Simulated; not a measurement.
# K4ZnP2: a short molecular-dynamics run, part 2 of 2

Aim: set K4ZnP2 (a database structure, 7 atoms, not relaxed) in motion for 60 steps of 3 fs at constant energy, with velocities drawn for 600 K, and see how temperature, energy and positions respond.

DFT PBEsol, plane waves, PAW, scalar-relativistic, no spin polarisation. Earlier steps stand in the parts before.

## Step 3: The log goes on

Output, continued:

```text
SCF iter   8: F=-10827.662043 eV  HF=-10827.662043 eV  |F-HF|=5.70e-9  |Δ(HF+E_count)|=   3.62e-8  Δρ=9.87e-7  dr2=5.53e-9  ethr=1.21e-11  ⟨swp⟩=4.0  Hψ=1939  notcnv=0
SCF 3 converged in 8 iterations: F = -10827.662043 eV  dr2 = 5.53e-9
md step     2: t =     6.00 fs  T =   592.0 K  F+E_penalty+E_count = -10827.66204309 eV  E_kin = 0.459129 eV  conserved = -10827.20291374 eV  (8 SCF iters)
[... from here on, the SCF cycles and remarks between the steps are left out ...]
md step     3: t =     9.00 fs  T =   579.4 K  F+E_penalty+E_count = -10827.65217935 eV  E_kin = 0.449340 eV  conserved = -10827.20283917 eV  (8 SCF iters)
md step     4: t =    12.00 fs  T =   562.8 K  F+E_penalty+E_count = -10827.63926261 eV  E_kin = 0.436509 eV  conserved = -10827.20275353 eV  (8 SCF iters)
md step     5: t =    15.00 fs  T =   544.1 K  F+E_penalty+E_count = -10827.62461955 eV  E_kin = 0.421950 eV  conserved = -10827.20266954 eV  (3 SCF iters)
md step     6: t =    18.00 fs  T =   524.7 K  F+E_penalty+E_count = -10827.60954668 eV  E_kin = 0.406946 eV  conserved = -10827.20260086 eV  (3 SCF iters)
md step     7: t =    21.00 fs  T =   506.1 K  F+E_penalty+E_count = -10827.59509488 eV  E_kin = 0.392535 eV  conserved = -10827.20255974 eV  (3 SCF iters)
md step     8: t =    24.00 fs  T =   489.1 K  F+E_penalty+E_count = -10827.58188428 eV  E_kin = 0.379330 eV  conserved = -10827.20255384 eV  (3 SCF iters)
md step     9: t =    27.00 fs  T =   473.7 K  F+E_penalty+E_count = -10827.56999379 eV  E_kin = 0.367410 eV  conserved = -10827.20258345 eV  (2 SCF iters)
md step    10: t =    30.00 fs  T =   459.4 K  F+E_penalty+E_count = -10827.55895662 eV  E_kin = 0.356315 eV  conserved = -10827.20264168 eV  (8 SCF iters)
md step    11: t =    33.00 fs  T =   445.0 K  F+E_penalty+E_count = -10827.54786891 eV  E_kin = 0.345153 eV  conserved = -10827.20271551 eV  (3 SCF iters)
md step    12: t =    36.00 fs  T =   429.1 K  F+E_penalty+E_count = -10827.53559320 eV  E_kin = 0.332805 eV  conserved = -10827.20278847 eV  (3 SCF iters)
md step    13: t =    39.00 fs  T =   410.3 K  F+E_penalty+E_count = -10827.52102169 eV  E_kin = 0.318179 eV  conserved = -10827.20284305 eV  (3 SCF iters)
md step    14: t =    42.00 fs  T =   387.5 K  F+E_penalty+E_count = -10827.50335704 eV  E_kin = 0.300494 eV  conserved = -10827.20286288 eV  (3 SCF iters)
md step    15: t =    45.00 fs  T =   360.4 K  F+E_penalty+E_count = -10827.48236476 eV  E_kin = 0.279529 eV  conserved = -10827.20283622 eV  (3 SCF iters)
md step    16: t =    48.00 fs  T =   329.8 K  F+E_penalty+E_count = -10827.45854622 eV  E_kin = 0.255786 eV  conserved = -10827.20275991 eV  (4 SCF iters)
md step    17: t =    51.00 fs  T =   297.2 K  F+E_penalty+E_count = -10827.43317485 eV  E_kin = 0.230532 eV  conserved = -10827.20264306 eV  (4 SCF iters)
md step    18: t =    54.00 fs  T =   265.1 K  F+E_penalty+E_count = -10827.40814420 eV  E_kin = 0.205636 eV  conserved = -10827.20250778 eV  (4 SCF iters)
md step    19: t =    57.00 fs  T =   236.3 K  F+E_penalty+E_count = -10827.38561330 eV  E_kin = 0.183227 eV  conserved = -10827.20238603 eV  (3 SCF iters)
md step    20: t =    60.00 fs  T =   213.0 K  F+E_penalty+E_count = -10827.36750650 eV  E_kin = 0.165196 eV  conserved = -10827.20231079 eV  (8 SCF iters)
md step    21: t =    63.00 fs  T =   196.9 K  F+E_penalty+E_count = -10827.35500557 eV  E_kin = 0.152702 eV  conserved = -10827.20230406 eV  (3 SCF iters)
md step    22: t =    66.00 fs  T =   188.1 K  F+E_penalty+E_count = -10827.34821341 eV  E_kin = 0.145845 eV  conserved = -10827.20236804 eV  (2 SCF iters)
md step    23: t =    69.00 fs  T =   185.2 K  F+E_penalty+E_count = -10827.34612511 eV  E_kin = 0.143642 eV  conserved = -10827.20248360 eV  (3 SCF iters)
md step    24: t =    72.00 fs  T =   186.1 K  F+E_penalty+E_count = -10827.34692651 eV  E_kin = 0.144309 eV  conserved = -10827.20261749 eV  (3 SCF iters)
md step    25: t =    75.00 fs  T =   188.0 K  F+E_penalty+E_count = -10827.34850849 eV  E_kin = 0.145774 eV  conserved = -10827.20273420 eV  (3 SCF iters)
md step    26: t =    78.00 fs  T =   188.5 K  F+E_penalty+E_count = -10827.34901759 eV  E_kin = 0.146211 eV  conserved = -10827.20280688 eV  (3 SCF iters)
md step    27: t =    81.00 fs  T =   186.3 K  F+E_penalty+E_count = -10827.34728047 eV  E_kin = 0.144458 eV  conserved = -10827.20282293 eV  (4 SCF iters)
md step    28: t =    84.00 fs  T =   180.8 K  F+E_penalty+E_count = -10827.34301407 eV  E_kin = 0.140230 eV  conserved = -10827.20278374 eV  (4 SCF iters)
md step    29: t =    87.00 fs  T =   172.9 K  F+E_penalty+E_count = -10827.33681256 eV  E_kin = 0.134111 eV  conserved = -10827.20270194 eV  (4 SCF iters)
md step    30: t =    90.00 fs  T =   164.2 K  F+E_penalty+E_count = -10827.32995240 eV  E_kin = 0.127355 eV  conserved = -10827.20259753 eV  (8 SCF iters)
md step    31: t =    93.00 fs  T =   156.8 K  F+E_penalty+E_count = -10827.32407579 eV  E_kin = 0.121582 eV  conserved = -10827.20249404 eV  (3 SCF iters)
md step    32: t =    96.00 fs  T =   152.7 K  F+E_penalty+E_count = -10827.32081658 eV  E_kin = 0.118402 eV  conserved = -10827.20241433 eV  (3 SCF iters)
md step    33: t =    99.00 fs  T =   153.5 K  F+E_penalty+E_count = -10827.32143495 eV  E_kin = 0.119059 eV  conserved = -10827.20237638 eV  (3 SCF iters)
md step    34: t =   102.00 fs  T =   160.1 K  F+E_penalty+E_count = -10827.32652962 eV  E_kin = 0.124140 eV  conserved = -10827.20238991 eV  (2 SCF iters)
md step    35: t =   105.00 fs  T =   172.0 K  F+E_penalty+E_count = -10827.33588665 eV  E_kin = 0.133433 eV  conserved = -10827.20245368 eV  (3 SCF iters)
md step    36: t =   108.00 fs  T =   188.2 K  F+E_penalty+E_count = -10827.34849894 eV  E_kin = 0.145943 eV  conserved = -10827.20255551 eV  (2 SCF iters)
md step    37: t =   111.00 fs  T =   206.4 K  F+E_penalty+E_count = -10827.36275093 eV  E_kin = 0.160075 eV  conserved = -10827.20267594 eV  (3 SCF iters)
md step    38: t =   114.00 fs  T =   224.3 K  F+E_penalty+E_count = -10827.37672551 eV  E_kin = 0.173933 eV  conserved = -10827.20279255 eV  (2 SCF iters)
md step    39: t =   117.00 fs  T =   239.4 K  F+E_penalty+E_count = -10827.38856763 eV  E_kin = 0.185684 eV  conserved = -10827.20288330 eV  (3 SCF iters)
md step    40: t =   120.00 fs  T =   250.0 K  F+E_penalty+E_count = -10827.39683655 eV  E_kin = 0.193906 eV  conserved = -10827.20293054 eV  (8 SCF iters)
md step    41: t =   123.00 fs  T =   255.1 K  F+E_penalty+E_count = -10827.40078711 eV  E_kin = 0.197863 eV  conserved = -10827.20292400 eV  (3 SCF iters)
md step    42: t =   126.00 fs  T =   254.9 K  F+E_penalty+E_count = -10827.40053067 eV  E_kin = 0.197667 eV  conserved = -10827.20286325 eV  (3 SCF iters)
md step    43: t =   129.00 fs  T =   250.5 K  F+E_penalty+E_count = -10827.39703341 eV  E_kin = 0.194274 eV  conserved = -10827.20275986 eV  (3 SCF iters)
md step    44: t =   132.00 fs  T =   244.1 K  F+E_penalty+E_count = -10827.39192606 eV  E_kin = 0.189289 eV  conserved = -10827.20263714 eV  (4 SCF iters)
md step    45: t =   135.00 fs  T =   238.0 K  F+E_penalty+E_count = -10827.38713496 eV  E_kin = 0.184609 eV  conserved = -10827.20252573 eV  (3 SCF iters)
md step    46: t =   138.00 fs  T =   234.6 K  F+E_penalty+E_count = -10827.38440453 eV  E_kin = 0.181950 eV  conserved = -10827.20245499 eV  (3 SCF iters)
md step    47: t =   141.00 fs  T =   235.2 K  F+E_penalty+E_count = -10827.38483990 eV  E_kin = 0.182396 eV  conserved = -10827.20244362 eV  (3 SCF iters)
md step    48: t =   144.00 fs  T =   240.0 K  F+E_penalty+E_count = -10827.38861807 eV  E_kin = 0.186125 eV  conserved = -10827.20249274 eV  (2 SCF iters)
md step    49: t =   147.00 fs  T =   248.1 K  F+E_penalty+E_count = -10827.39496838 eV  E_kin = 0.192382 eV  conserved = -10827.20258595 eV  (3 SCF iters)
md step    50: t =   150.00 fs  T =   257.5 K  F+E_penalty+E_count = -10827.40242224 eV  E_kin = 0.199726 eV  conserved = -10827.20269605 eV  (8 SCF iters)
md step    51: t =   153.00 fs  T =   266.2 K  F+E_penalty+E_count = -10827.40923327 eV  E_kin = 0.206439 eV  conserved = -10827.20279447 eV  (3 SCF iters)
md step    52: t =   156.00 fs  T =   272.0 K  F+E_penalty+E_count = -10827.41382232 eV  E_kin = 0.210963 eV  conserved = -10827.20285936 eV  (3 SCF iters)
md step    53: t =   159.00 fs  T =   273.7 K  F+E_penalty+E_count = -10827.41512384 eV  E_kin = 0.212244 eV  conserved = -10827.20287948 eV  (3 SCF iters)
md step    54: t =   162.00 fs  T =   270.7 K  F+E_penalty+E_count = -10827.41277204 eV  E_kin = 0.209918 eV  conserved = -10827.20285406 eV  (4 SCF iters)
md step    55: t =   165.00 fs  T =   263.5 K  F+E_penalty+E_count = -10827.40712560 eV  E_kin = 0.204335 eV  conserved = -10827.20279033 eV  (4 SCF iters)
md step    56: t =   168.00 fs  T =   253.3 K  F+E_penalty+E_count = -10827.39916273 eV  E_kin = 0.196462 eV  conserved = -10827.20270065 eV  (4 SCF iters)
md step    57: t =   171.00 fs  T =   242.0 K  F+E_penalty+E_count = -10827.39028504 eV  E_kin = 0.187684 eV  conserved = -10827.20260063 eV  (3 SCF iters)
md step    58: t =   174.00 fs  T =   231.5 K  F+E_penalty+E_count = -10827.38206498 eV  E_kin = 0.179558 eV  conserved = -10827.20250747 eV  (2 SCF iters)
md step    59: t =   177.00 fs  T =   223.7 K  F+E_penalty+E_count = -10827.37596886 eV  E_kin = 0.173531 eV  conserved = -10827.20243779 eV  (3 SCF iters)
iter 1 solved again at ethr=1.32e-6 eV; its pass at ethr=3.10e-3 eV (dr2=7.63e-4 eV) is discarded
SCF iter   1: F=—  HF=-10827.373308 eV  |F-HF|=—  |Δ(HF+E_count)|=         —  Δρ=4.56e-4  dr2=7.39e-4  ethr=1.32e-6  ⟨swp⟩=2.7  Hψ=3160  notcnv=0
preconditioner: auto → Resta (q_TF=auto, 2.134 Å⁻¹)  ε∞=2.8  [insulator: Δε(μ)=0.784 eV  Ē_g=12.140 eV  σ=0.050 eV  W_gap=1.00  n_scr=36 (ndim 8)  ℏωp=16.5 eV  f_vac=0.099  D(μ)=0.00/eV (n_scr^D=0)  ε∞_Penn≈2.8]
SCF iter   2: F=—  HF=-10827.373090 eV  |F-HF|=—  |Δ(HF+E_count)|=   2.18e-4  Δρ=1.94e-4  dr2=1.23e-4  ethr=1.27e-6  ⟨swp⟩=2.9  Hψ=959  notcnv=0
SCF iter   3: F=—  HF=-10827.373059 eV  |F-HF|=—  |Δ(HF+E_count)|=   3.02e-5  Δρ=5.40e-5  dr2=9.60e-6  ethr=2.12e-7  ⟨swp⟩=2.0  Hψ=692  notcnv=0
SCF iter   4: F=—  HF=-10827.373062 eV  |F-HF|=—  |Δ(HF+E_count)|=   2.49e-6  Δρ=4.38e-5  dr2=4.49e-6  ethr=1.66e-8  ⟨swp⟩=2.0  Hψ=714  notcnv=0
SCF iter   5: F=—  HF=-10827.373095 eV  |F-HF|=—  |Δ(HF+E_count)|=   3.30e-5  Δρ=1.25e-5  dr2=3.57e-7  ethr=7.75e-9  ⟨swp⟩=2.0  Hψ=700  notcnv=0
SCF iter   6: F=—  HF=-10827.373095 eV  |F-HF|=—  |Δ(HF+E_count)|=   2.48e-8  Δρ=3.91e-6  dr2=6.27e-8  ethr=6.16e-10  ⟨swp⟩=2.0  Hψ=686  notcnv=0
SCF iter   7: F=—  HF=-10827.373095 eV  |F-HF|=—  |Δ(HF+E_count)|=   3.24e-8  Δρ=1.47e-6  dr2=1.18e-8  ethr=1.08e-10  ⟨swp⟩=3.0  Hψ=805  notcnv=0
SCF iter   8: F=-10827.373095 eV  HF=-10827.373095 eV  |F-HF|=7.49e-10  |Δ(HF+E_count)|=   6.64e-9  Δρ=5.97e-7  dr2=1.67e-9  ethr=1.21e-11  ⟨swp⟩=5.0  Hψ=1613  notcnv=0
SCF 61 converged in 8 iterations: F = -10827.373095 eV  dr2 = 1.67e-9
md step    60: t =   180.00 fs  T =   220.1 K  F+E_penalty+E_count = -10827.37309488 eV  E_kin = 0.170691 eV  conserved = -10827.20240436 eV  (8 SCF iters)
SCF converged after 8 iterations
Free energy (F): -10827.373095 eV
Harris-Foulkes:  -10827.373095 eV  (|F-HF|=7.49e-10)
Internal energy: -10827.373019 eV  (E = F + TS)
E sigma→0 (E₀):  -10827.373057 eV
Entropy (-TS):   -0.000076 eV (-0.011 meV/atom)
Fermi energy:    3.622407 eV
--- Per-component energies (eV) ---
  E_band       = -511.665163
  E_kinetic    = 1280.691193
  E_local      = -5331.790601  (includes V_loc(G=0)·N_el)
  E_nonlocal   = 732.053971
  E_hartree    = 2076.381550
  E_xc         = -789.505948
  E_vxc        = -825.650124  (∫ρ·V_xc dr)
  E_paw        = -5940.754796  (= ΣΔE_a)
  E_vpaw       = -519.732381  (= ΣTr[D̂ρ^β])
  E_aug_tail   = -0.000365  (compensation charges beyond the density's cutoff)
  E_ewald      = -2855.769112
  E_core_change = 1.321088  (= ΣΔE_core)
  E_smearing   = -0.000076  (= −TS)
  E_closure    = -0.000000  (closes the sum)
  Σ components = -10827.373095   (vs F -10827.373095, Δ=0.00e0)
--- Forces (eV/Å), atoms counted from 1 ---
  atom   1  Zn    -0.29186374    -0.27106152     1.02945872
  atom   2  P      0.30921175     0.14095062    -0.60442855
  atom   3  P      0.08536258     0.18844349    -0.43646220
  atom   4  K      0.01293007     0.18086155     0.49783589
  atom   5  K      0.05605469    -0.24664406    -0.14609457
  atom   6  K     -0.04368971    -0.09054487    -0.21174278
  atom   7  K     -0.12800060     0.09799873    -0.12857600
  max |Σ_I F_I| component: 9.49e-6 eV/Å
--- MD trajectory: 60 steps, t = 0.0 → 180.0 fs ---
  final state: T = 220.1 K   F+E_penalty+E_count = -10827.37309488 eV   E_kin = 0.170691 eV
  conserved energy: peak-to-peak 6.898e-4 eV (9.854e-5 eV/atom) over 180.0 fs
```

It took 2.7 min on 2 threads of an Arm CPU, shared host; peak memory 0.54 GiB.

## Step 4: What the atoms did

One step in 4; energies are changes from step 0; msd is the mean square displacement from the start, the centre of mass held:

| time (fs) | T (K) | potential energy change (meV/atom) | total energy change (meV/atom) | msd K (Å²) | msd P (Å²) | msd Zn (Å²) |
| --- | --- | --- | --- | --- | --- | --- |
| 0.0 | 600 | 0.0 | 0.00 | 0.000 | 0.000 | 0.000 |
| 12.0 | 563 | 4.2 | 0.03 | 0.004 | 0.009 | 0.002 |
| 24.0 | 489 | 12.3 | 0.06 | 0.015 | 0.032 | 0.007 |
| 36.0 | 429 | 19.0 | 0.03 | 0.031 | 0.061 | 0.018 |
| 48.0 | 330 | 30.0 | 0.03 | 0.052 | 0.090 | 0.034 |
| 60.0 | 213 | 43.0 | 0.10 | 0.074 | 0.119 | 0.048 |
| 72.0 | 186 | 45.9 | 0.05 | 0.098 | 0.145 | 0.051 |
| 84.0 | 181 | 46.5 | 0.03 | 0.120 | 0.166 | 0.044 |
| 96.0 | 153 | 49.6 | 0.08 | 0.141 | 0.176 | 0.036 |
| 108.0 | 188 | 45.7 | 0.06 | 0.158 | 0.170 | 0.030 |
| 120.0 | 250 | 38.8 | 0.01 | 0.173 | 0.153 | 0.029 |
| 132.0 | 244 | 39.5 | 0.05 | 0.184 | 0.135 | 0.027 |
| 144.0 | 240 | 40.0 | 0.07 | 0.192 | 0.121 | 0.020 |
| 156.0 | 272 | 36.4 | 0.02 | 0.196 | 0.111 | 0.011 |
| 168.0 | 253 | 38.5 | 0.04 | 0.195 | 0.103 | 0.004 |
| 180.0 | 220 | 42.2 | 0.08 | 0.188 | 0.094 | 0.003 |

time (fs), T (K) and a bar:
```
      0.0        600 ##############################
      9.0        579 #############################
     15.0        544 ##########################
     24.0        489 ######################
     30.0        459 ####################
     39.0        410 #################
     48.0        330 ############
     54.0        265 #######
     63.0        197 ###
     69.0        185 ##
     78.0        189 ##
     87.0        173 #
     93.0        157 
    102.0        160 
    111.0        206 ###
    117.0        239 ######
    126.0        255 #######
    132.0        244 ######
    141.0        235 #####
    150.0        258 #######
    156.0        272 ########
    165.0        263 #######
    171.0        242 ######
    180.0        220 ####
```

## Step 5: Snapshots as a file

Extended XYZ, with forces in eV/Å:

```xyz
7
Lattice="2.875 1.660 8.833 -2.875 1.660 8.833 0.000 -3.320 8.833" Properties=species:S:1:pos:R:3:forces:R:3 pbc="T T T" time_fs=24.0 T=489 dE=0.0864
Zn   -0.068   -0.039    0.036    0.192    0.085    0.840
P    -0.014   -0.093    2.310   -0.050    0.084   -0.702
P     0.052    0.184   24.377   -0.060   -0.218   -0.454
K    -0.017   -0.006   10.148    0.013   -0.057    0.051
K     0.042   -0.045   16.251   -0.049    0.156    0.024
K    -0.015   -0.013    5.425    0.040    0.068    0.195
K     0.074    0.057   20.964   -0.086   -0.118    0.046
7
Lattice="2.875 1.660 8.833 -2.875 1.660 8.833 0.000 -3.320 8.833" Properties=species:S:1:pos:R:3:forces:R:3 pbc="T T T" time_fs=45.0 T=360 dE=0.1860
Zn   -0.114   -0.067    0.113    0.340    0.250   -0.498
P    -0.033   -0.164    2.284   -0.066    0.098    0.093
P     0.089    0.315   24.431   -0.129   -0.386   -0.050
K    -0.031   -0.018   10.003    0.007   -0.092    0.084
K     0.073   -0.068   16.316   -0.078    0.230   -0.012
K    -0.024   -0.016    5.357    0.053    0.109    0.315
K     0.129    0.094   20.962   -0.126   -0.208    0.067
7
Lattice="2.875 1.660 8.833 -2.875 1.660 8.833 0.000 -3.320 8.833" Properties=species:S:1:pos:R:3:forces:R:3 pbc="T T T" time_fs=66.0 T=188 dE=0.3201
Zn   -0.139   -0.078    0.159    0.405    0.366   -1.344
P    -0.061   -0.222    2.271   -0.057    0.073    0.710
P     0.108    0.393   24.473   -0.152   -0.454    0.109
K    -0.044   -0.039    9.867    0.002   -0.096    0.131
K     0.096   -0.066   16.380   -0.110    0.252   -0.051
K    -0.027   -0.008    5.322    0.060    0.121    0.372
K     0.170    0.109   20.968   -0.147   -0.263    0.074
7
Lattice="2.875 1.660 8.833 -2.875 1.660 8.833 0.000 -3.320 8.833" Properties=species:S:1:pos:R:3:forces:R:3 pbc="T T T" time_fs=90.0 T=164 dE=0.3384
Zn   -0.136   -0.066    0.129    0.324    0.077    0.525
P    -0.103   -0.272    2.336   -0.063    0.182   -0.608
P     0.107    0.410   24.526   -0.034   -0.259   -0.546
K    -0.058   -0.075    9.732    0.025   -0.035    0.273
K     0.107   -0.031   16.446   -0.155    0.219   -0.087
K    -0.023    0.016    5.332    0.071    0.099    0.392
K     0.198    0.090   20.984   -0.168   -0.284    0.052
7
Lattice="2.875 1.660 8.833 -2.875 1.660 8.833 0.000 -3.320 8.833" Properties=species:S:1:pos:R:3:forces:R:3 pbc="T T T" time_fs=114.0 T=224 dE=0.2916
Zn   -0.105   -0.045    0.127    0.201    0.021    0.374
P    -0.155   -0.293    2.320    0.014    0.126   -0.469
P     0.099    0.379   24.495   -0.014   -0.209   -0.349
K    -0.069   -0.116    9.634    0.056    0.052    0.365
K     0.096    0.035   16.499   -0.142    0.113   -0.139
K    -0.008    0.055    5.394    0.072    0.065    0.208
K     0.202    0.034   21.008   -0.186   -0.170    0.010
7
Lattice="2.875 1.660 8.833 -2.875 1.660 8.833 0.000 -3.320 8.833" Properties=species:S:1:pos:R:3:forces:R:3 pbc="T T T" time_fs=135.0 T=238 dE=0.2812
Zn   -0.064   -0.024    0.146    0.146    0.148   -1.191
P    -0.200   -0.294    2.245    0.039   -0.048    0.638
P     0.089    0.320   24.419   -0.033   -0.207    0.366
K    -0.072   -0.146    9.590    0.066    0.127    0.391
K     0.071    0.105   16.530   -0.091   -0.010   -0.193
K     0.012    0.097    5.475    0.058    0.027    0.023
K     0.184   -0.036   21.029   -0.185   -0.038   -0.034
7
Lattice="2.875 1.660 8.833 -2.875 1.660 8.833 0.000 -3.320 8.833" Properties=species:S:1:pos:R:3:forces:R:3 pbc="T T T" time_fs=156.0 T=272 dE=0.2545
Zn   -0.014    0.004    0.102   -0.054   -0.054   -0.428
P    -0.238   -0.298    2.235    0.149    0.010    0.114
P     0.075    0.236   24.383    0.025   -0.026    0.239
K    -0.068   -0.163    9.589    0.055    0.184    0.460
K     0.036    0.175   16.540   -0.027   -0.128   -0.196
K     0.039    0.141    5.558    0.025   -0.028   -0.106
K     0.145   -0.111   21.047   -0.173    0.042   -0.083
7
Lattice="2.875 1.660 8.833 -2.875 1.660 8.833 0.000 -3.320 8.833" Properties=species:S:1:pos:R:3:forces:R:3 pbc="T T T" time_fs=180.0 T=220 dE=0.2952
Zn    0.037    0.032    0.027   -0.292   -0.271    1.029
P    -0.254   -0.300    2.236    0.309    0.141   -0.604
P     0.065    0.136   24.368    0.085    0.188   -0.436
K    -0.057   -0.158    9.650    0.013    0.181    0.498
K    -0.008    0.237   16.526    0.056   -0.247   -0.146
K     0.073    0.188    5.639   -0.044   -0.091   -0.212
K     0.079   -0.191   21.056   -0.128    0.098   -0.129
```

## Step 6: Summary of results

This closing draws on all 2 parts.

| quantity | value |
| --- | --- |
| length | 60 steps of 3 fs |
| temperature, first and last step | 600 and 220 K |
| temperature, second half | mean 227 K, from 153 to 274 K |
| potential energy, second half | +41 meV/atom from the start |
| largest change of the total energy | 0.10 meV/atom |
| mean square displacement, second half | K 0.177, P 0.136, Zn 0.021 Å² |

The temperature starts at 600 K and averages 227 K in the second half, where it ranges from 153 to 274 K. The total energy strays from its start by at most 0.10 meV/atom, 0.3 % of the mean kinetic energy, so a step of 3 fs is short enough over this time. No atom gets farther than 0.75 Å from its start, with the drift of the whole removed, against a typical distance of 3.3 Å between sites at the start. 180 fs on 7 atoms is far too short and small for converged averages.
